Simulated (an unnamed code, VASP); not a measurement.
# InAs in two plane-wave programs

Aim: how closely do two programs agree when they are given the same cell, functional and k mesh? Of the first pair: The structure shown is the end of the unnamed-code relaxation below.

Main program and level: unnamed code; plane waves, with VASP 6.6.1 beside it; r2SCAN.

## 1. Set-up

The structure is trigonal, space group R3m (No. 160). Conventional cell: a = 4.449 Å, b = 4.449 Å, c = 10.404 Å, α = 90.00°, β = 90.00°, γ = 120.00°. Nearest to As lie 4 In at 2.65 to 2.70 Å. In has 4 As at 2.65 to 2.70 Å nearest. Farther neighbours are not listed.

## 2. The unnamed code: relaxation, r2SCAN

The unnamed code runs on its PAW soft_1 files.

This run makes the geometry at which the two programs are then compared.

File input.yaml:

```yaml
crystal:
  lattice:
    - [-0.0841291674, 3.0617045735, 3.0617045735]
    - [3.0617045735, -0.0841291674, 3.0617045735]
    - [3.0617045735, 3.0617045735, -0.0841291674]
  atoms:
    - { symbol: As, position: [0.7483620801, 0.7483620801, 0.7483620801] }
    - { symbol: In, position: [0.0016379199, 0.0016379199, 0.0016379199] }
  conventional_axes: [[-1, 1, 0], [0, -1, 1], [1, 1, 1]]
kpoints:
  mp_grid: { grid: [12, 12, 12], shift: [0.5, 0.5, 0.5] }
hamiltonian:
  xc: r2scan
  pseudopotentials: { kind: paw, paw: { folder: soft_1 } }
scf:
  occupations: { method: gaussian, width: 0.01 }
output:
  forces: true
  stress: true
  eigenvalues: true
relax:
  adjacent_minimum: "off"
  f_tol: 0.001
  max_steps: 60
  cell: { stress_tol: 0.01, fix: [a, b, angles] }
```

Command:

```sh
> dft run input.yaml --threads 4 --pin off --max-ram 10240MiB --backend cpu --events-out ev --progress --plain --runs-dir out
```

Numbers of over 12 decimals in the logs are rounded to 6 here.

The log of the run:

```text
Engine: dft, aarch64-unknown-linux-gnu
Pseudopotentials: kind: paw
Pseudopotential: As, paw, valence charge 15, recommended cutoff 500 eV (meta_gga), soft_1/As.paw
Pseudopotential: In, paw, valence charge 13, recommended cutoff 500 eV (meta_gga), soft_1/In.paw
Functional definition: r2SCAN
  parameter k0 = 0.174
  parameter k1 = 0.065
  parameter a1 = 4.9479
  exchange = r2scan_x(k0 = k0, k1 = k1, a1 = a1)
  correlation = r2scan_c
Crystal: 2 atoms, lattice volume = 59.766 Å³
Basis set: ecut = 500 eV, 1489 PW (Γ), exchange–correlation on 128×128×128 points (64 copies of the dense FFT grid, shifted against one another)
Bands: 18, of which v1, the nominal top of the filled ones, is band 14 counted from 1 (13 counted from 0)
Symmetry: 6 space group operations
Space group: R3m (ITA 160), of the structure as read, at distance tolerance 3.9e-5 Å
k-points: 182 of 1728 (time reversal used)
Non-local potential: As, projectors of the file, l = 0: 2, l = 1: 2, l = 2: 3, l = 3: 1
Non-local potential: In, projectors of the file, l = 0: 2, l = 1: 2, l = 2: 2, l = 3: 1
PAW form: soft (Blöchl's): semilocal exchange-correlation on the pseudo side does not see the compensation charge
PAW frozen core: As, regenerated for the run's functional (the file was generated under x = pbe(κ = 0.804, μ = 0.219515), c = pbe(β = 0.066725))
PAW frozen core: In, regenerated for the run's functional (the file was generated under x = pbe(κ = 0.804, μ = 0.219515), c = pbe(β = 0.066725))
PAW one-centre angular grid: As, 590 points (default); XC on 160 Gauss nodes
PAW one-centre angular grid: In, 590 points (default); XC on 160 Gauss nodes
Initial density: superposition of atomic densities (chi_scale 0.1, normalization cell, long waves kept (reshape's long-wave potential 0.00 eV rms))
Initial wavefunctions: pseudopotential atomic-orbital guess
Functional: x = r2scan, c = r2scan; τ floored in thin density (d = 2e-4 eV/Å³)
iter 1 solved again at ethr=1.57e-3 eV; its pass at ethr=3.10e-3 eV (dr2=4.39e-1 eV) is discarded
SCF iter   1: F=—  HF=-10477.201071 eV  |F-HF|=—  |Δ(HF+E_count)|=         —  Δρ=3.04e-2  dr2=4.43e-1  dr2_τ=8.78e-3  ethr=1.57e-3  ⟨swp⟩=1.0  Hψ=21144  notcnv=0
preconditioner: auto → none  [insulator: Δε(μ)=0.454 eV  Ē_g=15.229 eV  σ=0.010 eV  W_gap=1.00  n_scr=14 (ndim 8)  ℏωp=20.4 eV  f_vac=0.024  D(μ)=0.00/eV (n_scr^D=0)  ε∞_Penn≈2.8]
SCF iter   2: F=—  HF=-10477.206529 eV  |F-HF|=—  |Δ(HF+E_count)|=   5.46e-3  Δρ=1.42e-2  dr2=8.22e-2  dr2_τ=1.07e-3  ethr=1.57e-3  ⟨swp⟩=2.1  Hψ=4349  notcnv=0
SCF iter   3: F=—  HF=-10477.215322 eV  |F-HF|=—  |Δ(HF+E_count)|=   8.79e-3  Δρ=2.50e-3  dr2=6.63e-3  dr2_τ=1.79e-4  ethr=2.94e-4  ⟨swp⟩=2.2  Hψ=6224  notcnv=0
SCF iter   4: F=—  HF=-10477.212546 eV  |F-HF|=—  |Δ(HF+E_count)|=   2.78e-3  Δρ=7.07e-4  dr2=2.08e-4  dr2_τ=6.32e-6  ethr=2.37e-5  ⟨swp⟩=3.0  Hψ=7258  notcnv=0
SCF iter   5: F=—  HF=-10477.212548 eV  |F-HF|=—  |Δ(HF+E_count)|=   2.30e-6  Δρ=2.33e-4  dr2=1.05e-5  dr2_τ=4.61e-7  ethr=7.42e-7  ⟨swp⟩=2.0  Hψ=5640  notcnv=0
SCF iter   6: F=—  HF=-10477.212556 eV  |F-HF|=—  |Δ(HF+E_count)|=   7.45e-6  Δρ=6.16e-5  dr2=1.04e-6  dr2_τ=3.12e-8  ethr=3.74e-8  ⟨swp⟩=2.0  Hψ=5600  notcnv=0
SCF iter   7: F=-10477.212556 eV  HF=-10477.212556 eV  |F-HF|=9.33e-10  |Δ(HF+E_count)|=   3.14e-7  Δρ=3.81e-6  dr2=1.29e-8  dr2_τ=2.98e-10  ethr=3.57e-10  ⟨swp⟩=3.1  Hψ=14040  notcnv=0
SCF 1 converged in 7 iterations: F = -10477.212556 eV  dr2 = 1.29e-8
  greatest PAW one-centre occupation: 0.999 electrons in one spin orbital (limit 2), on the As atom at site 0 (counted from 0), in its partial waves of l = 2
relax step   1: F+E_penalty+E_count = -10477.21255611 eV  Δ(F+E_penalty+E_count) = +0.000e0 eV  max|allowed force component| = 3.549e-2 eV/Å  Δτ_max = 0.0000 Å  P = -2.416 GPa  Ω = 59.766 Å³  fix = [a, b, alpha, beta, gamma]  reactions: a -3.471, b -3.471 GPa  (7 SCF iters, dr2 threshold 1.00e-7 eV, accepted)
[...]
relax step   2: F+E_penalty+E_count = -10477.21298073 eV  Δ(F+E_penalty+E_count) = -4.246e-4 eV  max|allowed force component| = 3.451e-2 eV/Å  Δτ_max = 0.0141 Å  P = -2.077 GPa  Ω = 59.273 Å³  energy of the carried Pulay correction = +3.290e-5 eV  fix = [a, b, alpha, beta, gamma]  reactions: a -3.144, b -3.144 GPa  (6 SCF iters, dr2 threshold 2.00e-7 eV, accepted)
[...]
relax step   3: F+E_penalty+E_count = -10477.21336670 eV  Δ(F+E_penalty+E_count) = -3.860e-4 eV  max|allowed force component| = 2.122e-3 eV/Å  Δτ_max = 0.0060 Å  P = -2.193 GPa  Ω = 59.448 Å³  energy of the carried Pulay correction = +2.118e-5 eV  fix = [a, b, alpha, beta, gamma]  reactions: a -3.278, b -3.278 GPa  (6 SCF iters, dr2 threshold 7.44e-8 eV, accepted)
[...]
relax step   4: F+E_penalty+E_count = -10477.21336826 eV  Δ(F+E_penalty+E_count) = -1.565e-6 eV  max|allowed force component| = 3.959e-5 eV/Å  Δτ_max = 0.0002 Å  P = -2.187 GPa  Ω = 59.443 Å³  energy of the carried Pulay correction = +2.156e-5 eV  fix = [a, b, alpha, beta, gamma]  reactions: a -3.280, b -3.280 GPa  (4 SCF iters, dr2 threshold 1.36e-9 eV, accepted)
[...]
relax step   5: F+E_penalty+E_count = -10477.21334691 eV  Δ(F+E_penalty+E_count) = +2.135e-5 eV  max|allowed force component| = 4.224e-5 eV/Å  Δτ_max = 0.0000 Å  P = -2.188 GPa  Ω = 59.443 Å³  fix = [a, b, alpha, beta, gamma]  reactions: a -3.280, b -3.280 GPa  stress off target by 2.03e-3 GPa on what of the cell is left free  SCF on the basis re-selected at this cell (its energy is not comparable with the rows above)  (5 SCF iters)
basis re-selected at this cell: Δ(F+E_penalty+E_count) = +2.135e-5 eV, ΔP = -0.000 GPa vs the last step (what re-selecting the basis moved, of the pressure what is left beyond the Pulay correction that the steps carried, after the strain that the cell walked since its last selection, with what the two solves' SCF thresholds leave and, on support functions, any second-order correction that the steps lacked; it is no m [...]
SCF converged after 5 iterations
Free energy (F): -10477.213347 eV
Harris-Foulkes:  -10477.213347 eV  (|F-HF|=1.82e-12)
Internal energy: -10477.213347 eV  (E = F + TS)
E sigma→0 (E₀):  -10477.213347 eV
Fermi energy:    6.775987 eV
--- Per-component energies (eV) ---
  E_band       = -357.669678
  E_kinetic    = 314.469888
  E_local      = -3575.665548  (includes V_loc(G=0)·N_el)
  E_nonlocal   = -65.696474
  E_hartree    = 1770.968451
  E_xc         = -196.749100
  E_vxc        = -171.668648  (∫ρ·V_xc dr)
  E_paw        = -6260.797567  (= ΣΔE_a)
  E_vpaw       = -411.674453  (= ΣTr[D̂ρ^β])
  E_aug_tail   = -0.000073  (compensation charges beyond the density's cutoff)
  E_vtau       = 10.628716  (kinetic-family band-sum trace: ∫τ·v_τ [+ j·A + Jᵃ·Aᵃ] dr)
  E_ewald      = -2463.251078
  E_core_change = -0.491845  (= ΣΔE_core)
  E_smearing   = -0.000000  (= −TS)
  E_closure    = -0.000000  (closes the sum)
  Σ components = -10477.213347   (vs F -10477.213347, Δ=0.00e0)
--- Forces (eV/Å), atoms counted from 1 ---
  atom   1  As     0.00004237     0.00004237     0.00004237
  atom   2  In    -0.00004211    -0.00004211    -0.00004211
  max |Σ_I F_I| component: 2.62e-7 eV/Å
--- Stress (GPa, compression-positive) ---
       -2.187539       1.092755       1.092755
        1.092755      -2.187539       1.092755
        1.092755       1.092755      -2.187539
  P = ⅓ Tr σ = -2.1875 GPa (-21.875 kbar)
--- Band table (eV; the first three rows and the last of 182) ---
  k-point 0: bands = [... 10 lower, -5.2980, 5.9467, 6.4113, 6.4113, 7.0066, 10.6541, 10.6541, 11.0721]
  k-point 1: bands = [... 10 lower, -5.2096, 4.9856, 6.3637, 6.3769, 7.5623, 10.6958, 10.7395, 11.2998]
  k-point 2: bands = [... 10 lower, -5.0026, 3.8062, 6.1558, 6.2134, 7.9874, 10.8998, 11.0223, 11.7595]
  k-point 181: bands = [... 10 lower, -3.8327, 1.1304, 4.9660, 5.3736, 7.7956, 11.1315, 11.5023, 13.7803]
--- Relaxed structure (4 steps of the walk, 4 accepted, 1 SCFs on fresh bases) ---
  F+E_penalty+E_count = -10477.21334691 eV   max|allowed force component| = 4.224e-5 eV/Å   (the final SCF, on the basis selected at the relaxed cell)
  cell:  # Å, volume = 59.4425 Å³
    - [-0.095036, 3.050798, 3.050798]
    - [3.050798, -0.095036, 3.050798]
    - [3.050798, 3.050798, -0.095036]
  atoms:
    - { symbol: As, position: [0.747609, 0.747609, 0.747609] }
    - { symbol: In, position: [0.00239076, 0.00239076, 0.00239076] }
```

Run time: 54 s. Hardware: 4 threads of Arm Neoverse V2, shared host; peak memory 0.69 GiB.

(Continued in part 2 of 5.)

[Lines on the potential files, build, host, timing and source positions are cut from VASP's logs without a mark.]

[Logs are printed without paths, hosts, clocks, repeated set-up lines and the standing remarks that a program may print on its own settings, such as how far it seeks lower states.]

[Hosts, paths, dates, database ids (printed as entryN), source tags and the programs' standing remarks are cut or masked in the printed files.]

[VASP runs that did not converge can be left out without a line of their own.]
